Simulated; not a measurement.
**LiPb: levels along high-symmetry lines**

```
CELL_PARAMETERS angstrom
2.49350 1.43962 2.06267
-2.49350 1.43962 2.06267
0.00000 -2.87925 2.06267
ATOMIC_POSITIONS crystal
Li 0.50000 0.50000 0.50000
Pb 0.00000 0.00000 0.00000
```

Atoms are numbered in the order listed.

The cell comes from COD entry 1523130, which wasn't checked; take it as a given geometry.

These are results of DFT, PBE, all-electron LAPW, Dirac equation with spin-orbit coupling, not measurements.

Numerical set-up: a Γ-centred 9×9×9 k mesh, Fermi–Dirac smearing of 0.05 eV, basis error target 0.25 meV/atom, no spin polarisation.

Points in fractions of the reciprocal vectors of this cell: Γ (0, 0, 0), T (0.5, 0.5, 0.5), H2 (0.509, 0.491, 0.5), H0 (0.5, -0.491, 0.491), L (0.5, 0, 0), S0 (0.496, -0.496, 0), S2 (0.504, 0, 0.496), F (0.5, 0, 0.5). The path joins them by straight lines in the order Γ–T–H2–H0–L–Γ–S0–S2–F; legs that retrace an earlier one aren't tabulated. Energies are in eV from the Fermi level.

Q: Metal or insulator at this level of theory?

A: No gap opens: metallic or semimetallic.

Q: Tabulate bands 38 to 43, counted from the lowest band of the run, along the path.

A: 
```csv
k (1/Å),point,band 38,band 39,band 40,band 41,band 42,band 43
0.00,Γ,0.98,2.61,2.61,2.67,2.67,5.36
0.30,,0.36,1.72,1.72,1.77,1.77,6.56
0.61,,-0.66,0.52,0.52,0.55,0.55,7.39
0.91,,-1.41,-0.28,-0.28,-0.16,-0.16,4.96
1.22,,-1.78,-0.48,-0.48,-0.25,-0.25,3.17
1.52,T,-1.84,-0.18,-0.18,-0.11,-0.11,2.34
1.53,,-1.84,-0.18,-0.18,-0.11,-0.11,2.34
1.53,,-1.84,-0.18,-0.18,-0.11,-0.11,2.34
1.54,,-1.84,-0.18,-0.18,-0.11,-0.11,2.34
1.54,,-1.84,-0.18,-0.18,-0.11,-0.11,2.34
1.54,H2,-1.84,-0.18,-0.18,-0.11,-0.11,2.34
1.89,,-2.38,-1.36,-1.36,1.37,1.37,2.32
2.24,,-3.20,-2.35,-2.35,2.19,2.19,4.95
2.59,,-3.20,-2.35,-2.35,2.19,2.19,4.95
2.94,,-2.38,-1.36,-1.36,1.37,1.37,2.32
3.29,H0,-1.84,-0.18,-0.18,-0.11,-0.11,2.34
3.54,,-1.97,-0.57,-0.57,-0.02,-0.02,2.63
3.78,,-2.67,-0.27,-0.27,0.73,0.73,3.25
4.03,,-3.45,0.82,0.82,2.06,2.06,4.28
4.28,,-3.96,2.37,2.37,3.73,3.73,5.72
4.53,L,-4.13,3.51,3.51,5.23,5.23,5.86
4.70,,-3.65,3.21,3.21,4.68,4.68,5.83
4.88,,-2.44,2.63,2.63,3.86,3.86,5.75
5.06,,-0.87,2.15,2.15,3.20,3.20,5.67
5.24,,0.58,2.10,2.10,2.78,2.78,5.56
5.41,Γ,0.98,2.61,2.61,2.67,2.67,5.36
5.66,,0.43,1.59,1.59,2.61,2.61,5.87
5.91,,-0.82,0.07,0.07,3.21,3.21,6.08
6.16,,-2.03,-1.18,-1.18,4.27,4.27,4.75
6.41,,-2.92,-2.09,-2.09,2.88,2.88,5.51
6.66,S0,-3.32,-2.48,-2.48,2.17,2.17,5.99
6.91,,-3.13,-2.02,-2.02,2.53,2.53,4.58
7.16,,-3.07,-0.49,-0.49,2.10,2.10,3.41
7.41,,-3.07,-0.49,-0.49,2.10,2.10,3.41
7.65,,-3.13,-2.02,-2.02,2.53,2.53,4.58
7.90,S2,-3.32,-2.48,-2.48,2.17,2.17,5.99
7.90,,-3.32,-2.48,-2.48,2.17,2.17,5.99
7.91,,-3.32,-2.48,-2.48,2.17,2.17,5.99
7.91,,-3.32,-2.48,-2.48,2.17,2.17,5.99
7.91,,-3.32,-2.48,-2.48,2.17,2.17,5.99
7.91,F,-3.32,-2.48,-2.48,2.17,2.17,5.99
```

Cost: the run behind this (2 atoms in its input) took 2.5 min on one thread (processor not recorded). The program was a development build.
